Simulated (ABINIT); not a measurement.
Crystal: MgSi.

```
Si Mg
1.0
     1.50251   -5.42602    0.00000
     1.50251    5.42602    0.00000
     0.00000    0.00000    4.34018
Si Mg
2 2
Direct
  0.57064 0.42936 0.75000
  0.42936 0.57064 0.25000
  0.16838 0.83162 0.25000
  0.83162 0.16838 0.75000
```

The cell comes from a database or a generator and needn't be the stable form of this composition.

| Quantity | Value |
| --- | --- |
| Program | ABINIT 10.8.3 (patched build) |
| Task | relaxation of cell and atoms |
| Functional | PBEsol |
| Potentials or basis | JTH PAW PBE v2.0 |
| Cutoff | 517 eV |
| k mesh | 6 × 6 × 4 |
| Occupations | fermi-dirac, width 0.05 eV |
| Spin | no spin polarisation |

At the start: pressure -1.2 GPa; volume 17.69 Å³/atom.

Q: How do energy, volume and symmetry change on relaxing?

A: Over 15 steps the energy falls by 21.2 meV/atom and the volume is 17.30 Å³/atom (-2.2 %); space group Cmcm (No. 63, to 0.05 Å).

Step by step:
| step | energy change (eV) | largest force (eV/Å) | pressure (GPa) | volume (Å³) |
| --- | --- | --- | --- | --- |
| 1 | 0.0000 | 0.1949 | -1.20 | 70.77 |
| 2 | -0.0065 | 0.1829 | -1.01 | 70.51 |
| 3 | -0.0005 | 0.1816 | 3.59 | 66.35 |
| 4 | -0.0363 | 0.0498 | 0.48 | 68.93 |
| 5 | -0.0394 | 0.0354 | 0.68 | 68.72 |
| 6 | -0.0437 | 0.0661 | 0.91 | 68.52 |
| 7 | -0.0464 | 0.0665 | 0.60 | 68.81 |
| 8 | -0.0633 | 0.1011 | -1.07 | 70.64 |
| 9 | -0.0343 | 0.0465 | -2.85 | 72.71 |
| 10 | -0.0689 | 0.0832 | -1.34 | 70.86 |
| 11 | -0.0720 | 0.0836 | -1.15 | 70.61 |
| 12 | -0.0841 | 0.0583 | 0.23 | 68.90 |
| 13 | -0.0844 | 0.0546 | 0.04 | 69.11 |
| 14 | -0.0845 | 0.0497 | 0.02 | 69.14 |
| 15 | -0.0850 | 0.0156 | -0.04 | 69.20 |

Final structure:
```
CELL_PARAMETERS angstrom
1.43399 -5.62798 0.00000
1.43399 5.62798 0.00000
0.00000 0.00000 4.28747
ATOMIC_POSITIONS crystal
Si 0.57500 0.42500 0.75000
Si 0.42500 0.57500 0.25000
Mg 0.16996 0.83004 0.25000
Mg 0.83004 0.16996 0.75000
```

Caveat: the k mesh is coarse (spacing up to 0.36 Å⁻¹), so the values aren't converged; the PAW data sets were made with another functional, which shifts forces and pressure a little.

Time and hardware: the PBEsol cell relaxation behind this (4 atoms in its input) took 18 min of wall time on one thread of Arm Neoverse V2. Launch command: `abinit run.abi > log 2>&1`. The host was shared with other jobs, which can slow a run.
